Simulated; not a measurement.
# Run, MgTi$_{2}$O$_{5}$

input.yaml

```yaml
crystal:
  lattice:
    - [1.87136373, 4.86104843, 0.0]
    - [1.87136373, -4.86104843, 0.0]
    - [0.0, 0.0, -9.98393788]
  atoms:
    - { symbol: Mg, position: [0.1943, 0.8057, 0.75] }
    - { symbol: Mg, position: [0.8057, 0.1943, 0.25] }
    - { symbol: Ti, position: [0.1341, 0.8659, 0.4343] }
    - { symbol: Ti, position: [0.8659, 0.1341, 0.9343] }
    - { symbol: Ti, position: [0.8659, 0.1341, 0.5657] }
    - { symbol: Ti, position: [0.1341, 0.8659, 0.0657] }
    - { symbol: O, position: [0.7775, 0.2225, 0.75] }
    - { symbol: O, position: [0.2225, 0.7775, 0.25] }
    - { symbol: O, position: [0.0458, 0.9542, 0.886] }
    - { symbol: O, position: [0.9542, 0.0458, 0.386] }
    - { symbol: O, position: [0.9542, 0.0458, 0.114] }
    - { symbol: O, position: [0.0458, 0.9542, 0.614] }
    - { symbol: O, position: [0.313, 0.687, 0.9362] }
    - { symbol: O, position: [0.687, 0.313, 0.4362] }
    - { symbol: O, position: [0.687, 0.313, 0.0638] }
    - { symbol: O, position: [0.313, 0.687, 0.5638] }
  symmetry: { tolerance: 0.0003 }
kpoints:
  mp_grid: { grid: [7, 7, 3], shift: [0, 0, 0] }
magnetization:
  spin_polarized: false
scf:
  occupations: { method: fermi_dirac, width: 0.0187 }
  lower_state_search: "off"
  max_iter: 200
hamiltonian:
  pseudopotentials: { kind: paw }
  xc: r2scan
basis:
  ecutwfc: 500
  fft_grid_basis: typed
output:
  forces: true
  stress: true
  eigenvalues: true
  populations: true
  elf: true
  write_potential: true
  volumetric_format: npy
  dos:
    e_range: [-12, 8]
    de: 0.05
    projected: { site_lists: { Mg: [Mg], O: [O], Ti: [Ti] } }
checkpoint:
  read: saved_state
```

The run starts from an earlier solution of this cell. 

Parts of the output:

```
SCF iter   1: F=-19582.5455 eV  Δρ=1.22e-3  dr2=7.01e-4  dr2_τ=3.32e-3
SCF iter   2: F=-19582.5460 eV  Δρ=6.30e-4  dr2=1.35e-4  dr2_τ=2.81e-4
SCF iter   3: F=-19582.5461 eV  Δρ=2.84e-4  dr2=4.21e-5  dr2_τ=5.22e-5
SCF iter   4: F=-19582.5461 eV  Δρ=4.34e-5  dr2=3.41e-6  dr2_τ=6.88e-7
SCF iter   5: F=-19582.5461 eV  Δρ=3.99e-5  dr2=2.73e-6  dr2_τ=3.48e-7
SCF iter   6: F=-19582.5461 eV  Δρ=1.11e-5  dr2=2.15e-7  dr2_τ=4.35e-8
SCF iter   7: F=-19582.5461 eV  Δρ=3.21e-6  dr2=2.42e-8  dr2_τ=1.80e-9
Free energy (F): -19582.5461 eV
Harris-Foulkes:  -19582.5461 eV  (|F-HF|=4.48e-9)
Internal energy: -19582.5461 eV  (E = F + TS)
E sigma→0 (E₀):  -19582.5461 eV
Fermi energy:    8.0237 eV
--- Forces (eV/Å), atoms counted from 1 ---
  atom   1  Mg     0.0000     0.1363     0.0000
  atom   2  Mg     0.0000    -0.1363     0.0000
  atom   3  Ti     0.0000    -0.1289     0.2978
  atom   4  Ti     0.0000     0.1289     0.2978
  atom   5  Ti     0.0000     0.1289    -0.2978
  atom   6  Ti     0.0000    -0.1289    -0.2978
  atom   7  O      0.0000     0.3455     0.0000
  atom   8  O      0.0000    -0.3455     0.0000
  atom   9  O      0.0000    -0.2372    -0.3247
  atom  10  O      0.0000     0.2372    -0.3247
  atom  11  O      0.0000     0.2372     0.3247
  atom  12  O      0.0000    -0.2372     0.3247
  atom  13  O      0.0000     0.0250    -0.1557
  atom  14  O      0.0000    -0.0250    -0.1557
  atom  15  O      0.0000    -0.0250     0.1557
  atom  16  O      0.0000     0.0250     0.1557
--- Stress (GPa, compression-positive) ---
       -0.5854       0.0000       0.0000
        0.0000      -1.3046       0.0000
        0.0000       0.0000      -0.9389
  P = ⅓ Tr σ = -0.9430 GPa (-9.430 kbar)
--- Löwdin populations: 16 sites ---
  site symbol       q [e]
     0     Mg      8.3717
     1     Mg      8.3717
     2     Ti     10.5877
     3     Ti     10.5877
     4     Ti     10.5877
     5     Ti     10.5877
     6      O      7.0106
     7      O      7.0106
     8      O      6.7745
     9      O      6.7745
    10      O      6.7745
    11      O      6.7745
    12      O      6.8104
    13      O      6.8104
    14      O      6.8104
    15      O      6.8104
  spilling = 0.0043 (of n_electrons = 128.0000)
```

Origin: a database entry at a rescaled volume.

Timing: the run behind this (16 atoms in its input) took 80 s (wall time) on one thread (processor not recorded). The program was a development build.
